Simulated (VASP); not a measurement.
# TiP: single point with PBEsol

The system is TiP.

```xyz
4
Lattice="4.2339 0.0000 0.0000 -2.1170 3.6667 0.0000 0.0000 0.0000 4.8709" Properties=species:S:1:pos:R:3 pbc="T T T"
Ti    0.0000    2.4444    1.2177
Ti    2.1170    1.2222    3.6532
P     2.1170    1.2222    1.2177
P     0.0000    2.4444    3.6532
```

The cell comes from a database or a generator and needn't be the stable form of this composition.

| Quantity | Value |
| --- | --- |
| Program | VASP 6.6.1 |
| Task | single point |
| Functional | PBEsol |
| Potentials or basis | VASP PAW PBE potentials, release 64 (Ti_sv, P) |
| Cutoff | 520 eV |
| k mesh | 7 × 7 × 6 |
| Occupations | fermi-dirac, width 0.05 eV |
| Spin | no spin polarisation |

| Quantity | Value |
| --- | --- |
| Pressure | -3.4 GPa |
| Band gap on the k mesh | none (metal or under the smearing width) |

Stress tensor (GPa, compression positive):
```
-3.04  0.00  0.00
 0.00 -3.04  0.00
 0.00  0.00 -4.26
```

Levels at points of the mesh, in eV from the Fermi level:
```
           k point  band 14  band 15  band 16  band 17  band 18  band 19  band 20  band 21
(0.00, 0.00, 0.00)    -2.81    -2.81    -0.56    -0.56    -0.03     0.65     1.32     1.32
(0.00, 0.00, 0.50)    -3.42    -3.42    -3.42     1.11     1.11     1.11     1.11     2.61
```

Wall time 26 s on 1 thread of Intel(R) Xeon(R) 6975P-C (Granite Rapids), with other jobs on the host, peak memory 0.2 GiB.

Caveat: the PAW data sets were made with another functional, which shifts forces and pressure a little.
